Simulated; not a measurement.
## What moves the field gradients of SiS2?

Cell of run 1: a COD entry, atoms as given.

```cif
data_SiS2
_symmetry_space_group_name_H-M 'I-42d'
_symmetry_Int_Tables_number 122
_cell_length_a 5.4200
_cell_length_b 5.4200
_cell_length_c 8.7180
_cell_angle_alpha 90.000
_cell_angle_beta 90.000
_cell_angle_gamma 90.000
loop_
_atom_site_label
_atom_site_type_symbol
_atom_site_symmetry_multiplicity
_atom_site_Wyckoff_symbol
_atom_site_fract_x
_atom_site_fract_y
_atom_site_fract_z
Si Si 4 a 0.0000 0.0000 0.0000
S S 8 d 0.2272 0.2500 0.1250
```

One atom of each set is listed; the run and its k-mesh use a cell of 6 atoms with edges of 5.80, 5.80, 5.80 Å.

Relaxed positions (PBE, cell held):

Si (0.0000, 0.0000, 0.0000)
S (0.2307, 0.2500, 0.1250)

All runs are DFT with the program (plane waves and PAW, scalar-relativistic unless spin–orbit coupling is named, Γ-centred meshes, Fermi–Dirac smearing where given) in this cell.

Run 1: PBE, atoms as given; 420 eV, 9×9×9 k-points, smearing 0.01 eV.
Run 2: r2SCAN, atoms as given; 500 eV, 9×9×9 k-points, smearing 0.01 eV.
Run 3: PBE, atoms relaxed; 420 eV, 9×9×9 k-points, smearing 0.01 eV.
Run 4: r2SCAN, at the relaxed atoms; 500 eV, 9×9×9 k-points, smearing 0.01 eV.

| run | Si V_zz (η) | S V_zz (η) |
| --- | --- | --- |
| 1 | 0.68 (0.00) | -13.58 (0.83) |
| 2 | ? | ? |
| 3 | 0.72 (0.00) | -13.91 (0.79) |
| 4 | 0.72 (0.00) | -13.81 (0.81) |

V_zz in 10²¹ V/m².

(1) Estimate the row of run 2.

## Answers

(1) Si: 0.68 (0.00); S: -13.47 (0.84). It lies nearest to run 1, from whose tensors on these sites it differs by 0.15 at most (largest principal value of the difference, on S). Taken one at a time, the positions of the atoms (as given or relaxed) move the tensors on these sites by up to 0.36 (largest principal value of the change, on S), the functional (r2SCAN with its higher cutoff) by 0.15 (S).

Time and hardware: 4 timed runs behind this (inputs of 6 atoms) took 30 to 72 s of wall time each, on one thread of Arm Neoverse V1. Launch command: `dft run input.yaml --threads 1 --pin off --max-ram 3072MiB --backend cpu --events-out ev --progress --plain --runs-dir out`. The hosts were shared with other jobs. The program was a development build.
